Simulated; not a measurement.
## Cu interstitial in BN

Computed with an electronic-structure code, DFT PBE+D3(BJ), scalar-relativistic, plane waves, PAW. Settings: 420 eV cutoff, 3×3×3 k-mesh, Gaussian smearing of 0.01 eV, collinear spin.

Host crystal, relaxed:

```
B N
1.0
     1.25306    0.72345    3.29488
    -1.25306    0.72345    3.29488
     0.00000   -1.44691    3.29488
B N
1 1
Direct
  0.99970 0.99970 0.99970
  0.33274 0.33274 0.33274
```

Supercell of 48 atoms, rows in host cell vectors: -3 2 2; -3 3 -1; -3 -1 3. Atoms relax at the host's cell, keeping the symmetry that the supercell leaves at the site. The cell is small, so energies carry finite-size errors of tenths of an eV. The host's Kohn–Sham gap is 4.16 eV.

Starting moments were lost in some runs.

Defect: Cu interstitial at (0.438, 0.500, 0.625) of the host cell, charge 0.

Give the relaxed supercell.

```
CELL_PARAMETERS angstrom
-6.26528 -3.61726 3.29488
-7.51834 1.44691 -3.29488
-2.50611 -7.23453 -3.29488
ATOMIC_POSITIONS crystal
B 0.00118 0.99829 0.99892
B 0.83351 0.79084 0.04113
B 0.83333 0.04062 0.79158
B 0.65880 0.58749 0.08836
B 0.16769 0.20663 0.95695
B 0.64014 0.85014 0.85076
B 0.17461 0.45268 0.70302
B 0.65867 0.08780 0.58821
B 0.17469 0.70234 0.45327
B 0.16769 0.95630 0.20727
B 0.49624 0.37617 0.12757
B 0.47387 0.63965 0.89338
B 0.01852 0.23612 0.73894
B 0.47439 0.89238 0.64003
B 0.01846 0.48816 0.48867
B 0.49628 0.12691 0.37680
B 0.01891 0.73807 0.23650
B 0.32378 0.42125 0.92267
B 0.30578 0.68075 0.68141
B 0.86122 0.27087 0.52456
B 0.32384 0.92201 0.42187
B 0.86145 0.52384 0.27136
B 0.67579 0.32647 0.32709
B 0.33281 0.16606 0.16670
N 0.13278 0.54296 0.54359
N 0.98286 0.31865 0.57455
N 0.98344 0.57362 0.31886
N 0.78464 0.13281 0.63444
N 0.26713 0.76983 0.51971
N 0.80213 0.37242 0.37302
N 0.27593 0.01407 0.26464
N 0.78487 0.63368 0.13328
N 0.27599 0.26397 0.01467
N 0.26705 0.51911 0.77052
N 0.58036 0.95083 0.70030
N 0.61146 0.17943 0.43021
N 0.11871 0.79960 0.30022
N 0.61146 0.42957 0.18005
N 0.11016 0.05512 0.05576
N 0.58038 0.69964 0.95143
N 0.11853 0.29969 0.80034
N 0.43034 0.98083 0.48014
N 0.44542 0.22071 0.22135
N 0.94867 0.84378 0.09374
N 0.43018 0.47960 0.98157
N 0.94845 0.09326 0.84453
N 0.76589 0.89570 0.89633
N 0.39488 0.75032 0.75103
Cu 0.70288 0.60758 0.60854
```
Around the defect: 1 B at 2.04 Å, 1 N at 2.04 Å, 2 B at 2.21 Å, 2 N at 2.37 Å, 2 B at 2.63 Å. The run ended with a moment of 1.00 μB, which may not be the ground spin state.

Wall time of the runs, where recorded: PBE+D3(BJ) single point (48 atoms), 27 s; PBE+D3(BJ) relaxation (49 atoms), 26 min. They ran on 4 threads of Arm Neoverse V2. Launch command: `dft run input.yaml --threads 4 --pin off --max-ram 8192MiB --backend cpu --events-out ev --progress --plain --runs-dir out`. Each time covers all that its run computed. The machines were shared with other jobs. The program was a development build.
